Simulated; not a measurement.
# ZrNb: trial inputs, part 2 of 2

The task: vary one input for ZrNb at random, run each variation, and where one fails, undo its changes one group at a time.

DFT PBE, scalar-relativistic, plane waves, PAW for the reference; the trials change it, as their inputs show. The steps go on from the part before.

These settings were drawn at random to show what each does; none of the numbers is a converged property of the crystal.

The input of step 2, to which the differences refer:

```yaml
crystal:
  lattice:
    - [1.720188, -2.439556, 0.0]
    - [1.720188, 2.439556, 0.0]
    - [0.0, 0.0, 4.869488]
  atoms:
    - { symbol: Zr, position: [0.5, 0.5, 0.5] }
    - { symbol: Nb, position: [0.0, 0.0, 0.0] }
basis:
  ecutwfc: 420
kpoints:
  mp_grid: { grid: [6, 6, 4] }
hamiltonian:
  xc: pbe
scf:
  occupations: { method: gaussian, width: 0.1 }
output:
  forces: true
  stress: true
  eigenvalues: true
```

## Step 7: Trial 5

Edit input.yaml of step 2 so:

```diff
@@ -11,3 +11,3 @@
 kpoints:
-  mp_grid: { grid: [6, 6, 4] }
+  mp_grid: { grid: [4, 4, 2] }
 hamiltonian:
@@ -15,3 +15,3 @@
 scf:
-  occupations: { method: gaussian, width: 0.1 }
+  occupations: { method: tetrahedron }
 output:
@@ -20 +20,2 @@
   eigenvalues: true
+  populations: true
```

Started as:

```bash
> dft run input.yaml --threads 1 --pin off --max-ram 1331MiB --backend cpu --events-out ev --progress --plain --runs-dir out
```

The log of the run, cut to the lines that bear on the results:

```text
Warning: output.forces, output.stress, relax.cell or npt_langevin: where a Kohn–Sham band that disperses or a degenerate level is filled in part under the method tetrahedron, the forces or the stress that this run publishes need not agree with its energy (scf.occupations.method in the [...]
Warning: RAYON_NUM_THREADS=1 ignored (pool sized by the plan → 1); use --threads N
band count auto-derived: 18 (N_el = 25.0; filled up to band 13; 17 by the electrons, moments and atoms)
[...]
Pseudopotentials: kind: paw
Pseudopotential: Zr, paw, valence charge 12, recommended cutoff 420 eV (normal), Zr.paw
Pseudopotential: Nb, paw, valence charge 13, recommended cutoff 420 eV (normal), Nb.paw
Functional definition: PBE
[...]
Crystal: 2 atoms, lattice volume = 40.870 Å³
Basis set: ecut = 420 eV, 773 PW (Γ), exchange–correlation on 40×40×72 points (8 copies of the dense FFT grid, shifted against one another)
Bands: 18, of which v1, the nominal top of the filled ones, is band 13 counted from 1 (12 counted from 0)
Symmetry: 8 space group operations
[...]
SCF converged after 7 iterations
Stability not checked: this state was not tested for a lower state beside it, because cold or Methfessel-Paxton smearing, or corrected tetrahedra, fill the levels in a way that the test cannot read (fill_not_monotonic; see scf.lower_state_search)
Free energy (F): -8736.061560 eV
[...]
E sigma→0 (E₀):  -8736.061560 eV
Entropy (-TS):   -0.111382 eV (-55.691 meV/atom)
Fermi energy:    15.678064 eV
[...]
--- Forces (eV/Å), atoms counted from 1 ---
  atom   1  Zr     0.00000000     0.00000000     0.00000000
  atom   2  Nb     0.00000000     0.00000000     0.00000000
[...]
--- Stress (GPa, compression-positive) ---
       -2.723900       0.000000       0.000000
        0.000000      -3.553879       0.000000
        0.000000       0.000000       0.344807
  P = ⅓ Tr σ = -1.9777 GPa (-19.777 kbar)
--- Band table (eV; the first three rows and the last of 14) ---
  k-point 0: bands = ["-38.7293", "-32.5460", "-14.9093", "-14.5027", "-14.3527", "-10.5343", "-10.1582", "-10.0082", "10.0386", "12.4397", "14.4766", "16.3554", "16.3721", "16.4783", "17.6259", "18.5848", "18.6593", "19.6044"]
[...]
--- Löwdin populations: 2 sites ---
  site symbol       q [e]
     0     Zr     11.8510
     1     Nb     13.1285
  spilling = 0.000822 (of n_electrons = 25.000000)
```

Wall time 2.2 s (1 thread of an x86-64 CPU, shared host); peak memory 0.31 GiB.

The run converges in 7 SCF iterations on 14 irreducible k-points: energy 114 meV per atom below the reference, pressure -1.98 GPa, no gap on the mesh. It warns that forces and stress under tetrahedra may miss the energy's slope.

## Step 8: Trial 6

Edit input.yaml of step 2 so:

```diff
@@ -11,3 +11,3 @@
 kpoints:
-  mp_grid: { grid: [6, 6, 4] }
+  mp_grid: { grid: [4, 4, 2] }
 hamiltonian:
@@ -15,3 +15,6 @@
 scf:
-  occupations: { method: gaussian, width: 0.1 }
+  occupations: { method: tetrahedron }
+  eigensolver: { real_solve: false }
+  convergence: { dr2_threshold: "1e-2 eV" }
+  max_iter: 80
 output:
```

Started as:

```bash
> dft run input.yaml --threads 1 --pin off --max-ram 1331MiB --backend cpu --events-out ev --progress --plain --runs-dir out
```

The log of the run, cut to the lines that bear on the results:

```text
Warning: output.forces, output.stress, relax.cell or npt_langevin: where a Kohn–Sham band that disperses or a degenerate level is filled in part under the method tetrahedron, the forces or the stress that this run publishes need not agree with its energy (scf.occupations.method in the [...]
Warning: scf.convergence.dr2_threshold = 1e-2 eV is looser than this run's default, which is 1e-7 eV or tighter. The error in the forces grows as the threshold's square root, so leave the key out unless less accurate forces are enough
Warning: output.stress: scf.convergence.dr2_threshold = 1e-2 eV is looser than the 2e-10 eV advised for a printed stress (1e-10 eV for each atom of the cell: 2). What an SCF threshold leaves in a stress goes as its square root, and in the free energy as the threshold itself, and one [...]
Warning: RAYON_NUM_THREADS=1 ignored (pool sized by the plan → 1); use --threads N
band count auto-derived: 18 (N_el = 25.0; filled up to band 13; 17 by the electrons, moments and atoms)
[...]
Pseudopotentials: kind: paw
Pseudopotential: Zr, paw, valence charge 12, recommended cutoff 420 eV (normal), Zr.paw
Pseudopotential: Nb, paw, valence charge 13, recommended cutoff 420 eV (normal), Nb.paw
Functional definition: PBE
[...]
Crystal: 2 atoms, lattice volume = 40.870 Å³
[...]
Space group: Cmmm (ITA 65), of the structure as read, at distance tolerance 3.4e-5 Å
k-points: 14 of 32
[...]
SCF iter   1: F=—  HF=-8736.065898 eV  |F-HF|=—  |Δ(HF+E_count)|=         —  Δρ=7.42e-3  dr2=5.10e-2  ethr=1.77e-3  ⟨swp⟩=5.7  Hψ=1071  notcnv=0
[...]
SCF iter   2: F=-8736.060708 eV  HF=-8736.063738 eV  |F-HF|=3.03e-3  |Δ(HF+E_count)|=   2.16e-3  Δρ=3.71e-3  dr2=5.53e-3  ethr=4.00e-5  ⟨swp⟩=2.9  Hψ=967  notcnv=0
[...]
SCF converged after 2 iterations
Stability not checked: this state was not tested for a lower state beside it, because cold or Methfessel-Paxton smearing, or corrected tetrahedra, fill the levels in a way that the test cannot read (fill_not_monotonic; see scf.lower_state_search)
Free energy (F): -8736.060708 eV
[...]
E sigma→0 (E₀):  -8736.060708 eV
Entropy (-TS):   -0.113321 eV (-56.661 meV/atom)
Fermi energy:    15.686679 eV
[...]
--- Forces (eV/Å), atoms counted from 1 ---
  atom   1  Zr     0.00000000     0.00000000     0.00000000
  atom   2  Nb    -0.00000000     0.00000000     0.00000000
[...]
--- Stress (GPa, compression-positive) ---
       -2.613480       0.000000       0.000000
        0.000000      -3.492496       0.000000
        0.000000       0.000000       0.315399
  P = ⅓ Tr σ = -1.9302 GPa (-19.302 kbar)
--- Band table (eV; the first three rows and the last of 14) ---
  k-point 0: bands = ["-38.6918", "-32.5431", "-14.8788", "-14.4715", "-14.3046", "-10.5350", "-10.1663", "-10.0029", "10.0391", "12.4424", "14.4920", "16.3602", "16.3854", "16.4881", "17.6267", "18.6051", "18.6858", "19.6036"]
[...]
```

Wall time 1.9 s (1 thread of an x86-64 CPU, shared host); peak memory 0.31 GiB.

The run converges in 2 SCF iterations on 14 irreducible k-points: energy 114 meV per atom below the reference, pressure -1.93 GPa, no gap on the mesh. It warns that the SCF threshold is loose for the forces; that forces and stress under tetrahedra may miss the energy's slope; that the typed SCF threshold is loose for the stress.

## Step 9: Trial 7

Contents of input.yaml:

```yaml
crystal:
  lattice:
    - [1.7109642946, -2.4264750194, 0.0]
    - [1.7109642946, 2.4264750194, 0.0]
    - [0.0, 0.0, 4.843377643]
  atoms:
    - { symbol: Zr, position: [0.5, 0.5, 0.5] }
    - { symbol: Nb, position: [0.0, 0.0, 0.0] }
  symmetry: { detect: true }
basis:
  ecutwfc: high
kpoints:
  mp_grid: { grid: [6, 6, 4] }
hamiltonian:
  xc: pbe
scf:
  occupations: { method: gaussian, width: 0.1 }
  max_iter: 57
output:
  forces: true
  stress: true
  eigenvalues: true
```

Started as:

```bash
> dft run input.yaml --threads 1 --pin off --max-ram 1331MiB --backend cpu --events-out ev --progress --plain --runs-dir out
```

The log of the run:

```text
Error: YAML parse error: error: line 11 column 12: expected `<number> [<unit>]`, got `high`
  --> <input>:11:12
   |
 9 |   symmetry: { detect: true }
10 | basis:
11 |   ecutwfc: high
   |            ^ expected `<number> [<unit>]`, got `high`
12 | kpoints:
13 |   mp_grid: { grid: [6, 6, 4] }
   |
```

Wall time 0.02 s (1 thread, shared host); peak memory 0.05 GiB.

The program refuses the input.

## Step 10: Trial 7, with the wavefunction cutoff set back

Edit input.yaml of step 9 so:

```diff
@@ -10,3 +10,3 @@
 basis:
-  ecutwfc: high
+  ecutwfc: 420
 kpoints:
```

Started as:

```bash
> dft run input.yaml --threads 1 --pin off --max-ram 1331MiB --backend cpu --events-out ev --progress --plain --runs-dir out
```

The log of the run, cut to the lines that bear on the results:

```text
[...]
SCF converged after 7 iterations
Free energy (F): -8735.851254 eV
[...]
E sigma→0 (E₀):  -8735.837383 eV
Entropy (-TS):   -0.027742 eV (-13.871 meV/atom)
Fermi energy:    15.965205 eV
[...]
--- Forces (eV/Å), atoms counted from 1 ---
  atom   1  Zr     0.00000000     0.00000000     0.00000000
  atom   2  Nb     0.00000000     0.00000000     0.00000000
[...]
--- Stress (GPa, compression-positive) ---
        0.824857       0.000000      -0.000000
        0.000000      -0.469651      -0.000000
       -0.000000      -0.000000      -0.035533
  P = ⅓ Tr σ = 0.1066 GPa (1.066 kbar)
--- Band table (eV; the first three rows and the last of 39) ---
  k-point 0: bands = ["-38.4031", "-32.1771", "-14.5919", "-14.1861", "-13.9996", "-10.1738", "-9.7781", "-9.6018", "10.3056", "12.6780", "14.7371", "16.6524", "16.6829", "16.7974", "18.0004", "18.9175", "19.0153"]
[...]
```

Wall time 3.8 s (1 thread of an x86-64 CPU, shared host); peak memory 0.34 GiB.

The run converges in 7 SCF iterations on 39 irreducible k-points: energy 1.87 meV per atom below the reference, pressure 0.11 GPa, no gap on the mesh.

## Step 11: Results

This closing draws on all 2 parts.

| trial | keys drawn | first outcome | set back | last run, energy against the reference (per atom) | its CPU time |
| --- | --- | --- | --- | --- | --- |
| 1 | the k-points, the occupations, the density cutoff, the task, the functional | converged | none | n/a | 1.6 s |
| 2 | the structure, the occupations | converged | none | 67.6 meV | 3.6 s |
| 3 | the SCF limits, the k-points, the mixing, the solver | converged | none | -1.01 eV | 3.4 s |
| 4 | the charge, the wavefunction cutoff, the k-points, the mixing | converged | none | n/a | 2 s |
| 5 | the k-points, the occupations, the outputs asked | converged | none | -114 meV | 2.2 s |
| 6 | the SCF limits, the k-points, the occupations, the solver | converged | none | -114 meV | 1.8 s |
| 7 | the structure, the wavefunction cutoff, the symmetry keys | refused | the wavefunction cutoff | -1.87 meV | 3.8 s |

Of the 7 drawn inputs in this table 6 converged at once. Energies (at zero smearing) are compared only where functional, U, dispersion, potentials, charge, fields and number of atoms are the reference's. These settings were drawn at random to show what each does; none of the numbers is a converged property of the crystal.
